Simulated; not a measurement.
## BeTe, space group F-43m: a displacement scan with seeded SCF runs, step by step

Program: the program's Python interface.

`bete.extxyz`
```text
2
Lattice="0.0 2.77 2.77 2.77 0.0 2.77 2.77 2.77 0.0" Properties=species:S:1:pos:R:3 pbc="T T T"
Be    0.00000000    0.00000000    0.00000000
Te    1.38500000    1.38500000    1.38500000
```

Typed at the interpreter:
```pycon
>>> import warnings
>>> import dft as az
>>> import numpy as np
>>> warnings.simplefilter("ignore", az.DeckWarning)
>>> xtal = az.Crystal.from_extxyz("bete.extxyz")
>>> xtal.resolved().sites[-1]
Site(symbol='Te', position=(0.25, 0.25, 0.25), moment=None, axis=None, held=None, saved=None)
>>> start = np.array(xtal.resolved().sites[0].position)
>>> previous, rows = None, []
>>> for step in range(5):
...     target = start + step * 0.015 * np.eye(3)[2]
...     setup = xtal.move(0, to=target).calculation()
...     setup = setup.functional(az.Functional.PBE).pseudopotentials("paw")
...     setup = setup.kpoints(length=13)
...     setup = setup.occupations("Fixed")
...     setup = setup.scf(tolerance=1e-08).forces()
...     session = setup.session()
...     if previous is not None:
...         session.seed_next_step(previous)
...     previous = session.plan(retain="density").execute()
...     r = previous.report
...     shift = float(np.linalg.norm((target - start) @ np.array(r["lattice"]["cell_ang"])))
...     rows.append((step, shift, r["lagrangian_ev"], float(np.linalg.norm(r["forces_ev_ang"][0])), r["n_iterations"], r["n_symmetry_ops"]))
...
True
True
True
True
>>> rows = [(row[0], row[1], 1000 * (row[2] - rows[0][2]), *row[3:]) for row in rows]
>>> for row in rows:
...     print("; ".join(f"{name} = {round(v, 4) if isinstance(v, float) else v}" for name, v in zip(["step", "moved A", "dE meV", "force on it eV/A", "iterations", "symmetry operations"], row)))
...
step = 0; moved A = 0.0; dE meV = 0.0; force on it eV/A = 0.0; iterations = 7; symmetry operations = 24
step = 1; moved A = 0.0588; dE meV = 13.3202; force on it eV/A = 0.4554; iterations = 5; symmetry operations = 2
step = 2; moved A = 0.1175; dE meV = 53.3586; force on it eV/A = 0.9243; iterations = 6; symmetry operations = 2
step = 3; moved A = 0.1763; dE meV = 120.3528; force on it eV/A = 1.4201; iterations = 6; symmetry operations = 2
step = 4; moved A = 0.235; dE meV = 214.7184; force on it eV/A = 1.9559; iterations = 6; symmetry operations = 2
```

Notes:
- Energy and stress may still move on a finer k-point mesh.
- Of the deposited cell: the entry's cell lengths or inner coordinates differ somewhat from later room-temperature determinations.
- The starting cell is as deposited in a crystallographic database; the results hold for this polymorph, which needn't be the stable one.
- The first step keeps the crystal's symmetry; the moved atom lowers it.
- The whole script took 5.8 s on 1 thread of Arm Neoverse V1 (shared host), peak memory 0.36 GiB.

(Lines on the test bed's own set-up are left out of the output.)
